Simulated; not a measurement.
Structure: a 7-atom cell of CdGa2Se4 started from a crystallographic database, at its r2SCAN minimum. Space group I-4 (No. 82), tetragonal; conventional cell a = 5.810 Å, c = 10.830 Å, 26.11 Å³ an atom. Around Cd lie 4 Se at 2.66 Å; around Ga lie 4 Se at 2.42 Å; around Se lie 2 Ga at 2.42 Å and 1 Cd at 2.66 Å.

```yaml
crystal:
  lattice:
    - [-2.90491, 2.90491, 5.41495]
    - [2.90491, -2.90491, 5.41495]
    - [2.90491, 2.90491, -5.41495]
  atoms:
    - { symbol: Cd, position: [0.00000, 0.00000, 0.00000] }
    - { symbol: Ga, position: [0.75000, 0.25000, 0.50000] }
    - { symbol: Ga, position: [0.50000, 0.50000, 0.00000] }
    - { symbol: Se, position: [0.40085, 0.40963, 0.53538] }
    - { symbol: Se, position: [0.59037, 0.12574, 0.99121] }
    - { symbol: Se, position: [0.87426, 0.86547, 0.46462] }
    - { symbol: Se, position: [0.13453, 0.59915, 0.00879] }
```

4 runs of the program on this cell differ in the functional (and in the settings that go with it). Levels are in eV from each run's valence top; v1 is the last filled band, c1 the first empty one.

Run A, mean stress +0.3 GPa (compression positive):
```
point     v5     v3     v1    c1    c2    c3
    Γ  -1.74  -0.08   0.00  2.40  3.95  4.09
    X  -1.20  -0.67  -0.34  3.11  3.52  4.77
    P  -1.40  -0.85  -0.56  3.73  3.87  3.99
    N  -1.86  -1.05  -0.36  4.31  4.62  5.18
```

Run B, mean stress 0.0 GPa (compression positive):
```
point     v5     v3     v1    c1    c2    c3
    Γ  -1.62  -0.07   0.00  1.95  3.51  3.53
    X  -1.16  -0.61  -0.29  2.62  2.98  4.19
    P  -1.33  -0.79  -0.50  3.17  3.32  3.48
    N  -1.76  -0.97  -0.31  3.70  4.02  4.61
```

Run C, mean stress +3.4 GPa (compression positive):
```
point     v5     v3     v1     c1     c2     c3
    Γ  -2.21  -0.09   0.00   8.53   9.50  10.11
    X  -1.40  -0.90  -0.51   9.28   9.59  11.18
    P  -1.64  -1.07  -0.78   9.82  10.07  10.29
    N  -2.26  -1.35  -0.52  10.72  10.85  11.33
```

Run D, mean stress +2.0 GPa (compression positive):
```
point     v5     v3     v1    c1    c2    c3
    Γ  -1.60  -0.08   0.00  1.47  3.14  3.17
    X  -1.13  -0.60  -0.30  2.16  2.58  3.72
    P  -1.32  -0.79  -0.50  2.79  2.91  2.99
    N  -1.72  -0.96  -0.31  3.29  3.62  4.15
```

Q: Match the runs to PBE, r2SCAN, HSE06, Hartree-Fock.

A: A is HSE06, B is r2SCAN, C is Hartree-Fock, D is PBE. In order of the gap: PBE 1.47, r2SCAN 1.95, HSE06 2.40, Hartree-Fock 8.53 eV.

The values are computed, spin-unpolarised, and not measurements.

The runs are scalar-relativistic, without spin-orbit coupling.

The stress of a hybrid is loosely converged in these runs.

Run times: 6 timed runs behind this (inputs of 7 atoms) needed 13 s to 3.9 min of wall time each (median 47 s), on 4 threads of Intel Xeon Platinum 8375C (Ice Lake). For example: PBE band structure, 13 s; r2SCAN single point, 16 s; PBE relaxation, 35 s; r2SCAN relaxation, 59 s; HSE06 single point, 3.1 min. Launch command: `dft run input.yaml --threads 4 --pin off --max-ram 7372MiB --backend cpu --events-out ev --progress --plain --runs-dir out`. Each time covers all that its run computed. The hosts were shared with other jobs. The program was a development build.
